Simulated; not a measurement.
**Sr2NCl: structures and electrostatics**

The calculation used DFT PBEsol, scalar-relativistic, plane waves, PAW. Settings: cutoff 420 eV, Γ-centred meshes no coarser than 0.19 Å⁻¹ for metals and 0.3 Å⁻¹ for insulators (2π included), Gaussian smearing.

Temperature and zero-point effects are left out. Only the structures computed here compete, so a lower one can exist.   Against the elements the lowest lies at -1.52 eV/atom.

3 of the 3 relaxed structures, chosen for unlike contacts. Contacts of a pair count up to 1.25 times its shortest distance.

```json
{"cell": "A", "type or group": "I-42d", "contacts": "Sr: 12 Sr + 2 N + 2 Cl; N: 4 Sr; Cl: 4 Sr", "shortest Sr–Cl (Å)": "3.00", "V (Å³/atom)": "25.80", "gap on mesh (eV)": "0.71"}
{"cell": "B", "type or group": "P4/nmm", "contacts": "Sr: 6 Sr + 2 N + 2 Cl; N: 4 Sr; Cl: 4 Sr", "shortest Sr–Cl (Å)": "2.88", "V (Å³/atom)": "25.30", "gap on mesh (eV)": "0.28"}
{"cell": "C", "type or group": "R-3m", "contacts": "Sr: 9 Sr + 3 N + 3 Cl; N: 6 Sr; Cl: 6 Sr", "shortest Sr–Cl (Å)": "3.09", "V (Å³/atom)": "22.35", "gap on mesh (eV)": "1.78"}
```

Ewald sums with the formal charges Sr +2, N -3, Cl -1 on these cells give, over the lowest: A 0.00, C 0.06, B 1.39 eV/atom.

**Question.** Does density functional theory give the same order, and if not, why?

**Answer.** It gives C (R-3m) 0, A (I-42d) 198, B (P4/nmm) 583 meV/atom. Electrostatics alone would pick A (I-42d); the model leaves out short-range repulsion and covalency, which must decide here.

Time and hardware: 10 of the runs behind this took 0.98 to 89 s of wall time each (median 24 s), on 1 to 4 threads of Arm Neoverse V2 or Intel Xeon 6975P-C (Granite Rapids), where recorded. For example: PBEsol relaxation (2 runs, 2 atoms), 22 to 24 s each on one thread; PBEsol cell relaxation (5 runs), 23 to 89 s each on 1 to 2 threads. This isn't a like-for-like benchmark. Some hosts were shared, and the program was a development build.
